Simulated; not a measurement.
Debugging an equation of state with a fit of LiMoO₂, space group R-3m (unnamed code through its Python package).

The cells in order, each with its output:

In [1]:
```python
import dft as az
import numpy as np
```

In [2]:
```python
VECTORS = np.array([
    [1.38464, 0.79942, 5.34983],
    [-1.38464, 0.79942, 5.34983],
    [0.0, -1.59884, 5.34983],
])
SITES = [
    ('Li', (0.5, 0.5, 0.5)),
    ('Mo', (0.0, 0.0, 0.0)),
    ('O', (0.24639, 0.24639, 0.24639)),
    ('O', (0.75361, 0.75361, 0.75361)),
]
```

In [3]:
```python
def make_crystal(cell):
    crystal = az.Crystal(lattice=az.Lattice.of(cell))
    for symbol, position in SITES:
        crystal = crystal.atom(symbol, position)
    return crystal
```

In [4]:
```python
# scale the volume, keep shape and fractions
volumes, energies = [], []
for scale in np.linspace(0.94, 1.06, 7):
    cell = VECTORS * scale ** (1 / 3)
    calc = (
        make_crystal(cell).calculation()
        .functional(az.Functional.PBESOL)
        .basis(420)
        .occupations('Fermi-Dirac', width=0.05)
        .kpoints(10, 10, 10)
    )
    report = calc.run().report()
    volumes.append(abs(np.linalg.det(cell)) / len(SITES))
    energies.append(report['free_energy_ev'] / len(SITES))
    print(f'V = {volumes[-1]:8.4f} A^3/atom  F = {energies[-1]:.5f} eV/atom')
```
```text
DeckWarning: crystal.lattice, of which some number shows no typed digit to judge by, misses the space group found at crystal.symmetry.tolerance 1.0e-5 by more than rounding, which is why this is a warning: the operation that it misses by the most changes a squared length by the fraction 4.93e-6, and from 1e-6 on that is taken for a strain and not for rounding. The run uses the lattice that is a stretch of the typed one, with no rotation, onto the one that keeps every operation to a double's rounding (on a very oblique basis the stretch itself rounds by more); the deck's lattice vector that moved farthest moved by 2.23e-6 Å. To run the lattice as typed, set crystal.symmetry.tolerance under 4.93e-6, the least fraction by which an operation that the lattice misses changes a squared length (the same key also sets how far an atom may lie from its image, so lowering it can lose operations that the atoms keep only within it), or set crystal.symmetry.detect: false (a key that needs symmetry detection or time reversal refuses this as the deck is read). crystal.lattice made exact, in Å and degrees: [[1.3563721781168512, 0.7831018421570832, 5.2406191519897725], [-1.3563721781168512, [...]
Traceback (most recent call last):
  File "<cell 4>", line 12, in <module>
    report = calc.run().report()
TypeError: 'dict' object is not callable
```

Find the fault and give the corrected session.

The fault: report is a dict, not a method. Mended:

```diff
--- before
+++ after
@@
     )
-    report = calc.run().report()
+    report = calc.run().report
     volumes.append(abs(np.linalg.det(cell)) / len(SITES))
```

Notebook, run cell by cell (the value of a cell's last expression is shown):

(earlier cells as before)

In [4]:
```python
# scale the volume, keep shape and fractions
volumes, energies = [], []
for scale in np.linspace(0.94, 1.06, 7):
    cell = VECTORS * scale ** (1 / 3)
    calc = (
        make_crystal(cell).calculation()
        .functional(az.Functional.PBESOL)
        .basis(420)
        .occupations('Fermi-Dirac', width=0.05)
        .kpoints(10, 10, 10)
    )
    report = calc.run().report
    volumes.append(abs(np.linalg.det(cell)) / len(SITES))
    energies.append(report['free_energy_ev'] / len(SITES))
    print(f'V = {volumes[-1]:8.4f} A^3/atom  F = {energies[-1]:.5f} eV/atom')
```
```text
DeckWarning: crystal.lattice, of which some number shows no typed digit to judge by, misses the space group found at crystal.symmetry.tolerance 1.0e-5 by more than rounding, which is why this is a warning: the operation that it misses by the most changes a squared length by the fraction 4.93e-6, and from 1e-6 on that is taken for a strain and not for rounding. The run uses the lattice that is a [...]
V =   8.3497 A^3/atom  F = -1556.18404 eV/atom
V =   8.5274 A^3/atom  F = -1556.19546 eV/atom
V =   8.7050 A^3/atom  F = -1556.20035 eV/atom
V =   8.8827 A^3/atom  F = -1556.19941 eV/atom
V =   9.0603 A^3/atom  F = -1556.19324 eV/atom
V =   9.2380 A^3/atom  F = -1556.18236 eV/atom
V =   9.4156 A^3/atom  F = -1556.16731 eV/atom
```

In [5]:
```python
# third-order Birch-Murnaghan: a cubic in V^(-2/3)
x = np.array(volumes) ** (-2 / 3)
poly = np.polynomial.Polynomial.fit(x, energies, 3).convert()
roots = poly.deriv().roots()
x0 = min((r.real for r in roots if abs(r.imag) < 1e-9 and poly.deriv(2)(r.real) > 0), key=lambda r: abs(r - x.mean()))
v0 = x0 ** -1.5
b0 = 4 / 9 * poly.deriv(2)(x0) * v0 ** (-7 / 3) * 160.21766
b1 = 4 + 2 / 3 * x0 * poly.deriv(3)(x0) / poly.deriv(2)(x0)
print(f'V0 = {v0:.4f} A^3/atom, B0 = {b0:.1f} GPa, dB/dP = {b1:.2f}')
```
```text
V0 = 8.7629 A^3/atom, B0 = 250.4 GPa, dB/dP = 4.43
```

Reading the output:
- Total energies depend on the potentials; only differences at equal settings carry meaning.
- The cell holds an odd number of electrons and is run without spin, so a magnetic state may lie lower.
- Shape and fractional positions are held along the curve, so the bulk modulus is an upper value where they are free to relax.
- For a metal this k-point mesh is coarse: on a finer one energies can move by several to tens of meV an atom and pressures by half a GPa or more, differences at one mesh by less.
- The structure comes from a database of computed cells and needn't be a stable or known phase.
- Warnings are shown shortened and without file and line.
- Finished in 23 s on 1 thread of Intel(R) Xeon(R) Platinum 8375C CPU @ 2.90GHz (Ice Lake), with other jobs on the host, peak memory 0.44 GiB.
